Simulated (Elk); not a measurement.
**TiRh: Kohn–Sham core eigenvalues**

```
CELL_PARAMETERS angstrom
2.94061 0.00000 0.00000
0.00000 2.94061 0.00000
0.00000 0.00000 3.41097
ATOMIC_POSITIONS crystal
Ti 0.50000 0.50000 0.50000
Rh 0.00000 0.00000 0.00000
```

Atoms are numbered in the order listed.

Structure from Materials Project entry mp-2583 (possibly hypothetical), not relaxed further.

Spin polarisation is left out, and whether a magnetic state lies lower isn't shown here.

Theory: Elk 11.2.3 with local patches, DFT, PBE, all-electron APW+lo, Dirac cores, scalar-relativistic bands.

The runs use a Γ-centred 11×11×10 k mesh, Fermi–Dirac smearing of 0.0272 eV, R·Kmax = 8 on the mean sphere radius, lmax = 10, no spin polarisation; no run of a second program bears this one out, and levels, gaps and moments can depend on Elk's basis and start.

Levels are Kohn–Sham eigenvalues in eV below the Fermi level. Cores are solved by the Dirac equation on point nuclei, without Breit or QED terms; the bands are scalar-relativistic. These are initial-state values: measured binding energies are usually larger (except deep s levels of the heaviest atoms), while splittings and shifts carry over better.

Rh2 (sphere radius 2.43 bohr, 43.70 e inside): 1s 23023.3, 2s 3334.3, 2p1/2 3086.8, 2p3/2 2942.2, 3s 593.07, 3p1/2 496.23, 3p3/2 471.35, 3d3/2 299.96, 3d5/2 295.05

**Question.** List the core levels of Ti1.

**Answer.** 1s 4862.8, 2s 531.76, 2p1/2 442.91, 2p3/2 437.14.

**Question.** What are the spin–orbit splittings of the core shells of Ti1?

**Answer.** 2p 5.8 eV.

Shifts from these values (positive: deeper below the Fermi level) under changes of the run:

```tsv
change	Ti1 1s (eV)	Ti1 2p3/2 (eV)	Rh2 1s (eV)	Rh2 3d5/2 (eV)
volume scaled by 0.98	-0.07	-0.07	+0.03	+0.04
volume scaled by 0.96	-0.14	-0.14	+0.05	+0.07
```

Time and hardware: 3 timed runs behind this (inputs of 2 atoms) took 75 to 97 s of wall time each, on one thread of Arm Neoverse N1 (where recorded). Launch command of the longest: `OMP_NUM_THREADS=1 elk`. Some hosts were shared with other jobs, which can slow a run.
